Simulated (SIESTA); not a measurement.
Crystal: TiAu.

```
Au Ti
1.0
     2.98648    0.00000    0.00000
    -1.49324    2.58636    0.00000
     0.00000    0.00000    4.55402
Au Ti
1 1
Direct
  0.33333 0.66667 0.50000
  0.00000 0.00000 0.00000
```

Measurements of this composition are mostly on another form, of space group No. 51.

Base run:

- Program: SIESTA 5.4.2
- Functional: LDA
- Potentials or basis: PseudoDojo 0.4 standard (LDA files)
- Basis: DZP (energy shift 0.003 Ry; two zetas on semicore shells)
- Grid cutoff: 800 Ry
- Energy shift: 0.003 Ry
- k mesh: 10 × 10 × 6
- Occupations: fermi-dirac, width 0.05 eV
- Spin: no spin polarisation

Its results: band gap on the k mesh none (metal or under the smearing width); pressure -11.0 GPa.

**Question.** The run is repeated on the same cell with these changes: functional from LDA to PBEsol; potentials or basis from PseudoDojo 0.4 standard (LDA files) to PseudoDojo 0.4 standard (PBEsol files). What comes out?

**Answer.** Band gap on the k mesh none (metal or under the smearing width); pressure -6.9 GPa.

Caveats: short orbitals over semicore shells can move pressures by several GPa; the basis of atomic orbitals isn't converged, which shifts pressures, moduli and gaps.

Wall time of the runs with 2 atoms in the input: LDA single point, 54 s; PBEsol single point, 56 s. They ran on one thread of Intel Xeon 6975P-C (Granite Rapids). Launch command of the longer: `siesta TiAu.fdf > TiAu.out 2>&1`. The times give a sense of scale, and aren't a controlled comparison. The hosts were shared with other jobs.
